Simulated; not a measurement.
## ScCu on a mismatched substrate

These are results of DFT PBEsol, scalar-relativistic, plane waves, PAW, not measurements. Settings: 420 eV cutoff, 16×16×16 k-mesh, Gaussian smearing of 0.10 eV, no spin polarisation.

Starting point, cell and atoms relaxed:

```
Sc Cu
1.0
     3.20939    0.00000    0.00000
     0.00000    3.20939    0.00000
     0.00000    0.00000    3.20939
Sc Cu
1 1
Direct
  0.50000 0.50000 0.50000
  0.00000 0.00000 0.00000
```

The a-b plane is strained alike in both directions, as on a substrate, while c and the atoms relax within the symmetry that the strain leaves. Stress is positive in compression; energies are free energies at the smearing used, per atom. In a metal the modulus and the response of c depend on the k mesh and the smearing, and in simple metals such as Al they can be off by tens of per cent.

```tsv
strain (%)	c (Å)	σ in plane (GPa)	ΔE (meV/atom)
-3.0	3.3225	4.06	13.64
-2.0	3.2775	2.95	6.37
-1.0	3.2395	1.58	1.63
+0.0	3.2094	-0.03	0.00
+1.0	3.1803	-1.60	1.69
+2.0	3.1507	-3.02	6.50
+3.0	3.1174	-4.17	13.97
```

Get the biaxial modulus twice, from the stresses and from the energies of the innermost pair.

From stress: M = −Δσ/Δε = (1.58 − (-1.60)) / 0.020 = 159 GPa. Two in-plane directions each store σε/2, so the energy density is Mε²: M = (mean ΔE)/(V ε²) = 1.66 meV / (16.529 Å³ × 0.010²) × 0.16022 GPa Å³/meV = 161 GPa. The two agree.

How well does Mε², with M from the stresses, predict the outermost points?

14.8 meV predicted against 13.6 computed at -3.0 %; 14.8 meV predicted against 14.0 computed at +3.0 %. The departures hold terms beyond second order and the noise of the energies.

How does c respond, and up to what thickness can a film with 1 % or 2 % misfit stay coherent on a thick substrate?

c answers with ε_c = −0.92 ε. In an isotropic solid that ratio is 2ν/(1 − ν), so ν = r/(2 + r) = 0.32. A film of thickness h stores Mε²h per area, 15.9 mJ/m² per nm at 1 %. The Matthews–Blakeslee balance for pure edge misfit dislocations, h = b/(8πf(1 + ν)) × (ln(h/b) + 1), with b taken as the in-plane vector a = 3.21 Å, solved by iteration, gives 3.2 nm at f = 1 % and 1.1 nm at 2 %. This is an isotropic estimate in which the moduli cancel; the real Burgers vector, glide system, anisotropy and slow kinetics can shift it by a factor of a few, mostly upward.

Wall-clock times with 2 atoms in the input, where recorded: PBEsol single point, 5.2 s on one thread of Arm Neoverse V1; PBEsol cell relaxation (6 runs), 20 to 22 s each on one thread of AMD EPYC 9R45 (Zen 5). Launch command: `dft run input.yaml --threads 1 --pin off --max-ram 2560MiB --backend cpu --events-out ev --progress --plain --runs-dir out`. Each time covers all that its run computed. The hosts were shared, and the program was a development build.
